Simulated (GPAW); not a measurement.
A run of GPAW 26.7.0 is set up as follows.

File run.py:

```python
from ase import Atoms
from ase.calculators.mixing import SumCalculator
from ase.filters import FrechetCellFilter
from ase.io import write
from ase.optimize import BFGS
from dftd3.ase import DFTD3
from gpaw import GPAW, PW, setup_paths

setup_paths.insert(0, '.')

atoms = Atoms(['Cu', 'Al', 'Al'],
              cell=[[-2.0303375, 2.0303375, 2.851094],
                    [2.0303375, -2.0303375, 2.851094],
                    [2.0303375, 2.0303375, -2.851094]],
              scaled_positions=[[0.5, 0.5, 0.0],
                                [0.25, 0.75, 0.5],
                                [0.75, 0.25, 0.5]],
              pbc=True)

calc = GPAW(mode=PW(600),
            xc='PBEsol',
            kpts={'size': (8, 8, 8), 'gamma': True},
            occupations={'name': 'fermi-dirac', 'width': 0.05},
            nbands=20,
            convergence={'density': 1e-05, 'forces': 0.0001},
            maxiter=150,
            txt='gpaw.txt')
atoms.calc = SumCalculator([calc, DFTD3(method='pbesol', damping='d3bj')])
opt = BFGS(FrechetCellFilter(atoms), trajectory='relax.traj', logfile='-')
done = opt.run(fmax=0.02, steps=60)
calc.write('gs.gpw')
write('result.traj', atoms)
print('Converged:', done)
print('Cell:', atoms.cell.cellpar().round(4))
print('Volume:', round(atoms.get_volume(), 4))
print(atoms.get_scaled_positions().round(5))
```

Potentials or basis: PAW data sets generated in the run's folder for this functional, pw.

Run with:

```sh
$ gpaw-setup -f PBEsol Al Cu
$ OMP_NUM_THREADS=1 python run.py
```

(1) What does it give for the relaxed cell?

(2) Predict the relaxed volume.

Results:

(1) a = 4.009 Å, b = 4.009 Å, c = 4.009 Å, α = 119.94°, β = 119.94°, γ = 90.11°.

(2) 15.21 Å³/atom.

Caveat: with this Cu data set, volumes or pressures lay over 1.5 % or 2 GPa off other programs in two to four cells of ten; the real-space grid changes only in steps as the cell moves; pairwise dispersion overbinds metals, which lowers pressure and volume.

Time and hardware: the PBEsol+D3(BJ) cell relaxation behind this (3 atoms in its input) took 3.6 min of wall time on one thread of Arm Neoverse V1. The host was shared, so the time is rough.
